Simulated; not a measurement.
**Relaxation: Na$_{2}$Te**

The command:

```bash
dft run input.yaml --threads 2 --pin off --max-ram 3584MiB --backend cpu --events-out ev --progress --plain --runs-dir out
```

The input file (plane waves):

```yaml
crystal:
  lattice:
    - [0.0, 3.66589893, 3.66589893]
    - [3.66589893, 0.0, 3.66589893]
    - [3.66589893, 3.66589893, 0.0]
  atoms:
    - { symbol: Na, position: [0.25, 0.25, 0.25] }
    - { symbol: Na, position: [0.75, 0.75, 0.75] }
    - { symbol: Te, position: [0.0, 0.0, 0.0] }
  symmetry: { tolerance: 0.0003 }
kpoints:
  mp_grid: { grid: [6, 6, 6], shift: [0, 0, 0] }
magnetization:
  spin_polarized: false
scf:
  occupations: { method: fermi_dirac, width: 0.0179 }
  lower_state_search: "off"
hamiltonian:
  pseudopotentials: { kind: paw }
  xc: r2scan
basis:
  ecutwfc: 500
  fft_grid_basis: typed
relax:
  max_steps: 40
  cell: { p_target: 0.0 }
  f_tol: 0.03
output:
  forces: true
  stress: true
  eigenvalues: true
  bader: true
  populations: true
  elf: true
  write_potential: true
  volumetric_format: npy
  dos:
    e_range: [-12, 8]
    de: 0.05
    projected: { site_lists: { Na: [Na], Te: [Te] } }
  write_density: true
checkpoint:
  read: saved_state
```

Origin of the cell: a database entry, scaled a little.

The saved state is a converged single point of the same cell.

Steps («new basis» is an SCF on plane waves selected anew at the same cell):

```tsv
step	ΔF (meV/atom)	max force component (eV/Å)	P (GPa)	volume (Å³)	SCF iterations	step was
1	0.0	0.000	-0.43	98.53	4	accepted
2	-0.8	0.000	-0.19	97.33	7	accepted
3	-1.0	0.000	0.01	96.38	7	accepted
4	-1.0	0.000	0.00	96.38	4	new basis
```

The starting structure.

Space group Fm-3m (No. 225); the run's cell has a = 5.184 Å, b = 5.184 Å, c = 5.184 Å, α = 60.00°, β = 60.00°, γ = 60.00°. Shortest distances: Na–Te 3.17 Å.

The relaxed structure.

Space group Fm-3m (No. 225); the run's cell has a = 5.146 Å, b = 5.146 Å, c = 5.146 Å, α = 60.00°, β = 60.00°, γ = 60.00°. Shortest distances: Na–Te 3.15 Å.

```
CELL_PARAMETERS angstrom
0.00000 3.63908 3.63908
3.63908 0.00000 3.63908
3.63908 3.63908 0.00000
ATOMIC_POSITIONS crystal
Na 0.25000 0.25000 0.25000
Na 0.75000 0.75000 0.75000
Te 0.00000 0.00000 0.00000
```

| Quantity | Value |
| --- | --- |
| Free energy lowered by | 1.0 meV/atom |
| Volume change | -2.18 % |
| Final pressure | 0.00 GPa |
| Relaxation steps listed | 4 |

Caveats: no spin-orbit coupling, though heavy elements are present; the relaxation held the start's symmetry, so the end may be a saddle point.

Time: 20 s on 2 threads of Arm Neoverse V2, with other jobs on the host, peak memory 0.63 GiB, from a saved density.
